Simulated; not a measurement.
Input, command and steps of a relaxation.

```yaml
crystal:
  lattice:
    - [3.9073988795, 0.0, 0.0]
    - [0.0, 3.9073988795, 0.0]
    - [0.0, 0.0, 6.9572141782]
  atoms:
    - { symbol: Ca, position: [0.5, 0.0, 0.1930368902] }
    - { symbol: Ca, position: [0.0, 0.5, 0.8069631098] }
    - { symbol: Cl, position: [0.5, 0.0, 0.6458072041] }
    - { symbol: Cl, position: [0.0, 0.5, 0.3541927959] }
    - { symbol: F, position: [0.0, 0.0, 0.0] }
    - { symbol: F, position: [0.5, 0.5, 0.0] }
basis:
  ecutwfc: 420
kpoints:
  mp_grid: { grid: [6, 6, 4] }
hamiltonian:
  xc: pbesol
scf:
  occupations: { method: gaussian, width: 0.02 }
output:
  forces: true
  stress: true
  eigenvalues: true
relax:
  adjacent_minimum: "off"
  f_tol: 0.005
  max_steps: 50
  cell: { stress_tol: 0.05 }
```

```bash
dft run input.yaml --threads 1 --pin off --max-ram 2560MiB --backend cpu --events-out ev --progress --plain --runs-dir out
```

The calculation used an electronic-structure code, DFT PBEsol, scalar-relativistic, plane waves, PAW.

Of 9 frames 8 are shown, positions in Å and forces in eV/Å; the SCF threshold varies from step to step. Steps run on the plane waves of an earlier cell, with a Pulay correction in the pressure. The basis is chosen afresh for the last frame, the zero of the energies, and at times for earlier ones too; energy and pressure step there, also at an unchanged geometry.

```xyz
6
Lattice="3.9074 0.0000 0.0000 0.0000 3.9074 0.0000 0.0000 0.0000 6.9572" Properties=species:S:1:pos:R:3:forces:R:3 pbc="T T T" step=1 free_energy_over_end_meV_per_atom=10.68 pressure_GPa=-3.28
Ca    1.9537    0.0000    1.3430    0.0000    0.0000   -0.1490
Ca    0.0000    1.9537    5.6142    0.0000    0.0000    0.1490
Cl    1.9537    0.0000    4.4930    0.0000    0.0000    0.0427
Cl    0.0000    1.9537    2.4642    0.0000    0.0000   -0.0427
F     0.0000    0.0000    0.0000    0.0000    0.0000    0.0000
F     1.9537    1.9537    0.0000    0.0000    0.0000    0.0000
6
Lattice="3.8311 0.0000 0.0000 0.0000 3.8311 0.0000 0.0000 0.0000 6.8048" Properties=species:S:1:pos:R:3:forces:R:3 pbc="T T T" step=2 free_energy_over_end_meV_per_atom=-0.71 pressure_GPa=0.24
Ca    1.9156    0.0000    1.3359    0.0000    0.0000   -0.1009
Ca    0.0000    1.9156    5.4689    0.0000    0.0000    0.1009
Cl    1.9156    0.0000    4.3916    0.0000    0.0000   -0.0718
Cl    0.0000    1.9156    2.4133    0.0000    0.0000    0.0718
F     0.0000    0.0000    0.0000    0.0000    0.0000    0.0000
F     1.9156    1.9156    0.0000    0.0000    0.0000    0.0000
6
Lattice="3.8385 0.0000 0.0000 0.0000 3.8385 0.0000 0.0000 0.0000 6.8080" Properties=species:S:1:pos:R:3:forces:R:3 pbc="T T T" step=3 free_energy_over_end_meV_per_atom=-0.88 pressure_GPa=0.04
Ca    1.9192    0.0000    1.3230    0.0000    0.0000    0.0447
Ca    0.0000    1.9192    5.4850    0.0000    0.0000   -0.0447
Cl    1.9192    0.0000    4.3755    0.0000    0.0000    0.0509
Cl    0.0000    1.9192    2.4325    0.0000    0.0000   -0.0509
F     0.0000    0.0000    0.0000    0.0000    0.0000    0.0000
F     1.9192    1.9192    0.0000    0.0000    0.0000    0.0000
6
Lattice="3.8434 0.0000 0.0000 0.0000 3.8434 0.0000 0.0000 0.0000 6.7954" Properties=species:S:1:pos:R:3:forces:R:3 pbc="T T T" step=4 free_energy_over_end_meV_per_atom=-0.99 pressure_GPa=-0.01
Ca    1.9217    0.0000    1.3228    0.0000    0.0000    0.0102
Ca    0.0000    1.9217    5.4725    0.0000    0.0000   -0.0102
Cl    1.9217    0.0000    4.3770    0.0000    0.0000   -0.0075
Cl    0.0000    1.9217    2.4184    0.0000    0.0000    0.0075
F     0.0000    0.0000    0.0000    0.0000    0.0000    0.0000
F     1.9217    1.9217    0.0000    0.0000    0.0000    0.0000
6
Lattice="3.8456 0.0000 0.0000 0.0000 3.8456 0.0000 0.0000 0.0000 6.7825" Properties=species:S:1:pos:R:3:forces:R:3 pbc="T T T" step=5 free_energy_over_end_meV_per_atom=-1.03 pressure_GPa=0.00
Ca    1.9228    0.0000    1.3223    0.0000    0.0000    0.0048
Ca    0.0000    1.9228    5.4602    0.0000    0.0000   -0.0048
Cl    1.9228    0.0000    4.3664    0.0000    0.0000   -0.0034
Cl    0.0000    1.9228    2.4160    0.0000    0.0000    0.0034
F     0.0000    0.0000    0.0000    0.0000    0.0000    0.0000
F     1.9228    1.9228    0.0000    0.0000    0.0000    0.0000
6
Lattice="3.8456 0.0000 0.0000 0.0000 3.8456 0.0000 0.0000 0.0000 6.7825" Properties=species:S:1:pos:R:3:forces:R:3 pbc="T T T" step=6 free_energy_over_end_meV_per_atom=0.02 pressure_GPa=-0.14
Ca    1.9228    0.0000    1.3223    0.0000    0.0000    0.0045
Ca    0.0000    1.9228    5.4602    0.0000    0.0000   -0.0045
Cl    1.9228    0.0000    4.3664    0.0000    0.0000   -0.0035
Cl    0.0000    1.9228    2.4160    0.0000    0.0000    0.0035
F     0.0000    0.0000    0.0000    0.0000    0.0000    0.0000
F     1.9228    1.9228    0.0000    0.0000    0.0000    0.0000
6
Lattice="3.8452 0.0000 0.0000 0.0000 3.8452 0.0000 0.0000 0.0000 6.7572" Properties=species:S:1:pos:R:3:forces:R:3 pbc="T T T" step=7 free_energy_over_end_meV_per_atom=-0.11 pressure_GPa=0.06
Ca    1.9226    0.0000    1.3206    0.0000    0.0000    0.0043
Ca    0.0000    1.9226    5.4366    0.0000    0.0000   -0.0043
Cl    1.9226    0.0000    4.3461    0.0000    0.0000    0.0030
Cl    0.0000    1.9226    2.4111    0.0000    0.0000   -0.0030
F     0.0000    0.0000    0.0000    0.0000    0.0000    0.0000
F     1.9226    1.9226    0.0000    0.0000    0.0000    0.0000
6
Lattice="3.8456 0.0000 0.0000 0.0000 3.8456 0.0000 0.0000 0.0000 6.7626" Properties=species:S:1:pos:R:3:forces:R:3 pbc="T T T" step=9 free_energy_over_end_meV_per_atom=0.00 pressure_GPa=0.00
Ca    1.9228    0.0000    1.3213    0.0000    0.0000    0.0001
Ca    0.0000    1.9228    5.4413    0.0000    0.0000   -0.0001
Cl    1.9228    0.0000    4.3507    0.0000    0.0000   -0.0002
Cl    0.0000    1.9228    2.4120    0.0000    0.0000    0.0002
F     0.0000    0.0000    0.0000    0.0000    0.0000    0.0000
F     1.9228    1.9228    0.0000    0.0000    0.0000    0.0000
```

Time and hardware: the PBEsol cell relaxation behind this (6 atoms in its input) took 58 s (wall time) on one thread (processor not recorded). The program was a development build.
